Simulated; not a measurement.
# NiP2: magnetic states, part 2 of 2

Aim, for NiP2: make a base run at the listed cell, then find which magnetic order is lowest.

DFT PBE, scalar-relativistic, plane waves, PAW for the base; runs at other levels say so in their headings and inputs. Earlier steps stand in the parts before. Steps at another level of theory say so in their titles or inputs.

## (5) Start: antiferromagnetic in the cell, signs +-

input.yaml

```yaml
crystal:
  lattice:
    - [3.183, -2.8075, 0.0]
    - [3.183, 2.8075, 0.0]
    - [-2.77813, 0.0, 4.89861]
  atoms:
    - { symbol: Ni, position: [0.5, 0.0, 0.0], spin: 2.0 }
    - { symbol: Ni, position: [0.0, 0.5, 0.5], spin: -2.0 }
    - { symbol: P, position: [0.9163, 0.6861, 0.1637] }
    - { symbol: P, position: [0.3139, 0.0837, 0.3363] }
    - { symbol: P, position: [0.0837, 0.3139, 0.8363] }
    - { symbol: P, position: [0.6861, 0.9163, 0.6637] }
basis:
  ecutwfc: 420
kpoints:
  mp_grid: { grid: [10, 10, 8] }
hamiltonian:
  xc: pbe
scf:
  occupations: { method: gaussian, width: 0.02 }
output:
  forces: true
  stress: true
  eigenvalues: true
  populations: true
magnetization:
  spin_polarized: true
```

The log of the run, shortened:

```text
Warning: RAYON_NUM_THREADS=2 ignored (pool sized by the plan → 2); use --threads N
[...]
Pseudopotentials: kind: paw
Pseudopotential: Ni, paw, valence charge 18, recommended cutoff 420 eV (normal), Ni.paw
Pseudopotential: P, paw, valence charge 5, recommended cutoff 420 eV (normal), P.paw
Functional definition: PBE
[...]
Crystal: 6 atoms, lattice volume = 87.551 Å³
Basis set: ecut = 420 eV, 1695 PW (Γ), exchange–correlation on 60×60×80 points (8 copies of the dense FFT grid, shifted against one another)
Bands: 36, of which v1, the nominal top of the filled ones, is band 28 counted from 1 (27 counted from 0)
Symmetry: 2 space group operations
Space group: P-1 (ITA 2), of the structure as read, at distance tolerance 4.4e-5 Å
Magnetic group: BNS 15.89 (UNI 96), of the structure as read, at distance tolerance 4.4e-5 Å
k-points: 404 of 800
[...]
Starting moments: Σ|m| = 4 μB on 2 of 6 sites
Starting magnetic order: altermagnet, d-wave, bulk spin-momentum locking; spin-degenerate plane through Γ normal to [1 -1 0] of the run's lattice
[...]
WARN: the starting moments were not kept: the SCF closed with an absolute magnetisation of 8.2e-7 μB, where they sum to 4 μB in size (2 sites). That is at most 0.1 of that sum. Measured as dr2_m measures the in/out step, that magnetisation stands 7.8e-14 eV from none, at or under the [...]
Free energy (F): -14704.466351 eV
[...]
E sigma→0 (E₀):  -14704.466351 eV
Fermi energy:    11.234411 eV
[...]
--- Forces (eV/Å), atoms counted from 1 ---
  atom   1  Ni     0.00000000     0.00000000     0.00000000
  atom   2  Ni     0.00000000     0.00000000     0.00000000
  atom   3  P     -0.17171632     0.11466702     0.12355209
  atom   4  P      0.17171771     0.11468669    -0.12353063
  atom   5  P      0.17171632    -0.11466702    -0.12355209
  atom   6  P     -0.17171771    -0.11468669     0.12353063
[...]
--- Stress (GPa, compression-positive) ---
        2.605378       0.000005       0.936413
        0.000004       0.983855       0.000001
        0.936412       0.000001       1.173176
  P = ⅓ Tr σ = 1.5875 GPa (15.875 kbar)
--- Band table (eV; the first three rows and the last of 808) ---
[...]
--- Löwdin populations: 6 sites ---
  site symbol       q [e]    m [muB]
     0     Ni     17.5846     0.0000
     1     Ni     17.5846    -0.0000
     2      P      5.0387    -0.0000
     3      P      5.0387     0.0000
     4      P      5.0387    -0.0000
     5      P      5.0387     0.0000
  spilling = 0.012067 (of n_electrons = 56.000000)
```

Run time: 11 min. Hardware: 2 threads of an Arm CPU, shared host; peak memory 2.5 GiB.

Result: -2450.7444 eV/atom at zero smearing, pressure 1.59 GPa, largest force 0.241 eV/Å and a gap of 0.33 eV on the mesh. The moments have vanished. The log warns that the starting moments were lost.

## (6) The magnetic starts in order of energy

All runs keep the base geometry. Signs run over the atoms with starting moments. Energies are extrapolated to zero smearing. Site moments are spin moments in atom-centred spheres that scale with the neighbour distance.

```csv
start,ends,energy above the lowest (meV/atom),site moments (μB),gap on the mesh (eV),pressure (GPa),CPU time
no spin,non-magnetic (imposed),0.00,none,0.33,1.6,95 s
large parallel starting moments,non-magnetic,0.00,none over 0.05,0.33,1.6,5 min
"antiferromagnetic in the cell, signs +-",non-magnetic,0.00,none over 0.05,0.33,1.6,22 min
```

## (7) Start: no spin polarisation, with r2SCAN

input.yaml

```yaml
crystal:
  lattice:
    - [3.183, -2.8075, 0.0]
    - [3.183, 2.8075, 0.0]
    - [-2.77813, 0.0, 4.89861]
  atoms:
    - { symbol: Ni, position: [0.5, 0.0, 0.0] }
    - { symbol: Ni, position: [0.0, 0.5, 0.5] }
    - { symbol: P, position: [0.9163, 0.6861, 0.1637] }
    - { symbol: P, position: [0.3139, 0.0837, 0.3363] }
    - { symbol: P, position: [0.0837, 0.3139, 0.8363] }
    - { symbol: P, position: [0.6861, 0.9163, 0.6637] }
basis:
  ecutwfc: 500
kpoints:
  mp_grid: { grid: [10, 10, 8] }
hamiltonian:
  xc: r2scan
scf:
  occupations: { method: gaussian, width: 0.02 }
output:
  forces: true
  stress: true
  eigenvalues: true
```

The log of the run, shortened:

```text
Warning: RAYON_NUM_THREADS=2 ignored (pool sized by the plan → 2); use --threads N
[...]
Pseudopotentials: kind: paw
Pseudopotential: Ni, paw, valence charge 18, recommended cutoff 500 eV (meta_gga), Ni.paw
Pseudopotential: P, paw, valence charge 5, recommended cutoff 500 eV (meta_gga), P.paw
Functional definition: r2SCAN
[...]
Crystal: 6 atoms, lattice volume = 87.551 Å³
Basis set: ecut = 500 eV, 2217 PW (Γ), exchange–correlation on 128×128×180 points (64 copies of the dense FFT grid, shifted against one another)
Bands: 34, of which v1, the nominal top of the filled ones, is band 28 counted from 1 (27 counted from 0)
Symmetry: 4 space group operations
Space group: C2/c (ITA 15), of the structure as read, at distance tolerance 4.4e-5 Å
k-points: 227 of 800
[...]
SCF iter   1: F=—  HF=-14729.608608 eV  |F-HF|=—  |Δ(HF+E_count)|=         —  Δρ=3.03e-2  dr2=6.25e-1  dr2_τ=1.34e-1  ethr=1.77e-3  ⟨swp⟩=8.4  Hψ=39029  notcnv=0  defer=5
[...]
SCF iter   9: F=-14729.717086 eV  HF=-14729.717086 eV  |F-HF|=3.05e-8  |Δ(HF+E_count)|=   1.41e-7  Δρ=8.48e-6  dr2=4.31e-8  dr2_τ=1.26e-9  ethr=1.79e-10  ⟨swp⟩=6.6  Hψ=36748  notcnv=0
[...]
SCF converged after 9 iterations
Free energy (F): -14729.717086 eV
[...]
E sigma→0 (E₀):  -14729.717086 eV
Fermi energy:    11.212901 eV
[...]
--- Forces (eV/Å), atoms counted from 1 ---
  atom   1  Ni     0.00000000     0.00000000    -0.00000000
  atom   2  Ni     0.00000000     0.00000000     0.00000000
  atom   3  P     -0.06481588     0.08591486     0.10274934
  atom   4  P      0.06481588     0.08591486    -0.10274934
  atom   5  P      0.06481588    -0.08591486    -0.10274934
  atom   6  P     -0.06481588    -0.08591486     0.10274934
[...]
--- Stress (GPa, compression-positive) ---
        0.872676       0.000000       1.858559
        0.000000      -1.875154       0.000000
        1.858555       0.000000      -1.006428
  P = ⅓ Tr σ = -0.6696 GPa (-6.696 kbar)
--- Band table (eV; the first three rows and the last of 227) ---
[...]
```

Wall time 93 s (2 threads of an Arm CPU, shared host); peak memory 1 GiB.

Read-out: -2454.9528 eV/atom at zero smearing, pressure -0.67 GPa, largest force 0.149 eV/Å and a gap of 0.48 eV on the mesh.

## (8) Start: large parallel starting moments, with r2SCAN

Edit input.yaml of step 7 so:

```diff
@@ -6,4 +6,4 @@
   atoms:
-    - { symbol: Ni, position: [0.5, 0.0, 0.0] }
-    - { symbol: Ni, position: [0.0, 0.5, 0.5] }
+    - { symbol: Ni, position: [0.5, 0.0, 0.0], spin: 3.5 }
+    - { symbol: Ni, position: [0.0, 0.5, 0.5], spin: 3.5 }
     - { symbol: P, position: [0.9163, 0.6861, 0.1637] }
@@ -24 +24,4 @@
   eigenvalues: true
+  populations: true
+magnetization:
+  spin_polarized: true
```

The log of the run, shortened:

```text
Warning: where an SCF of this run starts from atoms to list the orders of its open shells, Ni (sites 0, 1, from 0) starts with 2.00 μB on its 3d shell, in the place of the 3.50 μB that the deck gives it: its open shells can hold no more by Hund's first rule. To start from spheres of the [...]
Warning: RAYON_NUM_THREADS=2 ignored (pool sized by the plan → 2); use --threads N
[...]
Pseudopotentials: kind: paw
Pseudopotential: Ni, paw, valence charge 18, recommended cutoff 500 eV (meta_gga), Ni.paw
Pseudopotential: P, paw, valence charge 5, recommended cutoff 500 eV (meta_gga), P.paw
Functional definition: r2SCAN
[...]
Crystal: 6 atoms, lattice volume = 87.551 Å³
Basis set: ecut = 500 eV, 2217 PW (Γ), exchange–correlation on 128×128×180 points (64 copies of the dense FFT grid, shifted against one another)
Bands: 38, of which v1, the nominal top of the filled ones, is band 28 counted from 1 (27 counted from 0)
Symmetry: 4 space group operations
Space group: C2/c (ITA 15), of the structure as read, at distance tolerance 4.4e-5 Å
Magnetic group: BNS 15.85 (UNI 92), of the structure as read, at distance tolerance 4.4e-5 Å
k-points: 227 of 800
[...]
WARN: the starting moments were not kept: the SCF closed with an absolute magnetisation of 5.8e-6 μB, where they sum to 7 μB in size (2 sites). That is at most 0.1 of that sum. Measured as dr2_m measures the in/out step, that magnetisation stands 9.4e-12 eV from none, at or under the [...]
Per-site moments (μB) at R_I (Å): [(-8.796848281295885e-7, 0.9095879533216593), (-8.796848276344952e-7, 0.9095879533216593), (1.50851934558275e-7, 0.9095879533216593), (1.508519342857041e-7, 0.9095879533216593), (1.5085193447199006e-7, 0.9095879533216593), (1.5085193429645735e-7, [...]
Free energy (F): -14729.717086 eV
[...]
E sigma→0 (E₀):  -14729.717086 eV
Fermi energy:    11.212875 eV
[...]
--- Forces (eV/Å), atoms counted from 1 ---
  atom   1  Ni     0.00000000     0.00000000     0.00000000
  atom   2  Ni     0.00000000    -0.00000000     0.00000000
  atom   3  P     -0.06482116     0.08591476     0.10274564
  atom   4  P      0.06482116     0.08591476    -0.10274564
  atom   5  P      0.06482116    -0.08591476    -0.10274564
  atom   6  P     -0.06482116    -0.08591476     0.10274564
[...]
--- Stress (GPa, compression-positive) ---
        0.873164       0.000000       1.858760
        0.000000      -1.874970       0.000000
        1.858758       0.000000      -1.005996
  P = ⅓ Tr σ = -0.6693 GPa (-6.693 kbar)
--- Band table (eV; the first three rows and the last of 454) ---
[...]
--- Löwdin populations: 6 sites ---
  site symbol       q [e]    m [muB]
     0     Ni     17.5817    -0.0000
     1     Ni     17.5817    -0.0000
     2      P      5.0436     0.0000
     3      P      5.0436     0.0000
     4      P      5.0436     0.0000
     5      P      5.0436     0.0000
  spilling = 0.011823 (of n_electrons = 56.000000)
```

Wall time 6.6 min (2 threads of an Arm CPU, shared host); peak memory 1.6 GiB.

Read-out: -2454.9528 eV/atom at zero smearing, pressure -0.67 GPa, largest force 0.149 eV/Å and a gap of 0.48 eV on the mesh. The moments have vanished. The log warns that the starting moments were lost; that the state wasn't tested for a lower one.

## (9) Which state is lowest with r2SCAN

All runs keep the base geometry. Energies are extrapolated to zero smearing. Site moments are spin moments in atom-centred spheres that scale with the neighbour distance.

```csv
start,ends,energy above the lowest (meV/atom),site moments (μB),gap on the mesh (eV),pressure (GPa),CPU time
no spin,non-magnetic (imposed),0.00,none,0.48,-0.7,3.1 min
large parallel starting moments,non-magnetic,0.00,none over 0.05,0.48,-0.7,13 min
```

## (10) Outcome

What follows sums up all 2 parts.

| quantity | value |
| --- | --- |
| base run | pressure 1.6 GPa, largest force 0.24 eV/Å, gap on the mesh 0.33 eV |
| magnetic state | non-magnetic from all starts in the table |
| magnetic state with r2SCAN | non-magnetic from all starts in the table |

All starts in the table end without moments: as far as tried, the cell is non-magnetic at this level. No start in the table with r2SCAN keeps a moment.
